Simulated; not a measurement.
**Gradients in IrO2 at several cell volumes**

Reference cell: a structure deposited in the COD whose atoms were relaxed with PBE, the cell held.

Space group P4_2/mnm (No. 136); a = 4.4990, c = 3.1460 Å.

```csv
site,Wyckoff,site symmetry,x,y,z
Ir,2a,m.mm,0.0000,0.0000,0.0000
O,4f,m.2m,0.3079,0.3079,0.0000
```

One atom of each set is listed.

Computed with an electronic-structure code: DFT, PBE, plane waves and PAW, scalar-relativistic, collinear spin, 420 eV cutoff, Γ-centred 10×10×15 k-points, Fermi–Dirac smearing 0.05 eV. Start moments as typed (μB): 1 on each Ir, none on the rest.

The cell is scaled uniformly, and the ions relax again at each size.

**Question.** How do the gradients (10²¹ V/m²) respond?

**Answer.** 

```tsv
V/V₀	Ir V_zz (η)	O V_zz (η)
0.94	-13.83 (0.90)	-9.08 (0.20)
0.96	-13.59 (0.75)	-9.29 (0.20)
0.98	-13.24 (0.65)	-9.49 (0.20)
1.00	-12.90 (0.54)	-9.68 (0.20)
1.02	-12.57 (0.43)	-9.86 (0.20)
1.04	-12.24 (0.33)	-10.03 (0.20)
1.06	-12.07 (0.18)	-10.20 (0.20)
```

Logarithmic slopes d ln|V_zz|/d ln V over the series: Ir -1.2, O 1.0. Point charges on a uniformly scaled lattice would give −1; atoms that shift within the cell as it changes, and charge that moves in the bonds, make the difference.

At this cell the PBE pressure is 7 GPa, so with PBE the cell would grow if it were relaxed. With no gap above 0.1 eV, as in a metal, the gradients can converge slowly in k. Spin–orbit coupling is left out, which by the program's warning shifts gradients at and beside heavy atoms such as Ir by some per cent, and by up to a factor of two. Semilocal functionals can leave a metal where correlation in the d or f shell opens a gap in the real compound, and that would change the values at and beside Ir. The start moments die out, and the run ends without spin.

Timing: 7 timed runs behind this (inputs of 6 atoms) needed 40 to 55 s of wall time each (median 46 s), on one thread of Intel Xeon 6975P-C (Granite Rapids). Launch command: `dft run input.yaml --threads 1 --pin off --max-ram 3072MiB --backend cpu --events-out ev --progress --plain --runs-dir out`. The hosts were shared, so the times are rough. The program was a development build.
